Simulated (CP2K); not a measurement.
SiO2:

```xyz
6
Lattice="4.2332 0.0000 0.0000 0.0000 4.2332 0.0000 0.0000 0.0000 2.6935" Properties=species:S:1:pos:R:3 pbc="T T T"
Si    0.0000    0.0000    0.0000
Si    2.1166    2.1166    1.3467
O     3.4155    0.8177    1.3467
O     1.2989    1.2989    0.0000
O     0.8177    3.4155    1.3467
O     2.9343    2.9343    0.0000
```

The cell comes from a database or a generator and needn't be the stable form of this composition.

Base run:

- Program: CP2K 2026.2
- Functional: PBEsol
- Potentials or basis: POTENTIAL_UZH Si GTH-PBE-q4, O GTH-PBE-q6; DZVP-MOLOPT-PBE-GTH basis
- Density cutoff: 11565 eV
- k mesh: 6 × 6 × 10
- Occupations: fermi-dirac, width 0.05 eV
- Spin: no spin polarisation

Its results: band gap on the k mesh 4.86 eV, direct; pressure -2.4 GPa; largest force 0.033 eV/Å.

Problem. After a change of settings the same cell gave: band gap on the k mesh 4.87 eV, direct; pressure -4.4 GPa; largest force 0.017 eV/Å. Which change was it?
A. functional from PBEsol to BLYP
B. functional from PBEsol to PBE
C. functional from PBEsol to LDA
D. functional from PBEsol to AM05

Solution. C.

LDA binds more tightly than PBEsol, so the same cell stands under less pressure.

Caveats: the potentials were made for another functional, which shifts forces and pressure; the basis of atomic orbitals isn't converged, which shifts pressures, moduli and gaps.

Not every run made on this cell is shown here.

Run times: 7 timed runs behind this (inputs of 6 atoms) took 44 s to 1.7 min of wall time each (median 45 s), on one thread of Arm Neoverse V1. Among them: LDA band structure, 44 s; PBEsol band structure, 45 s; PBE band structure, 45 s; AM05 band structure, 45 s; BLYP band structure, 67 s. The times give a sense of scale, and aren't a controlled comparison. The hosts were shared, so the times are rough.
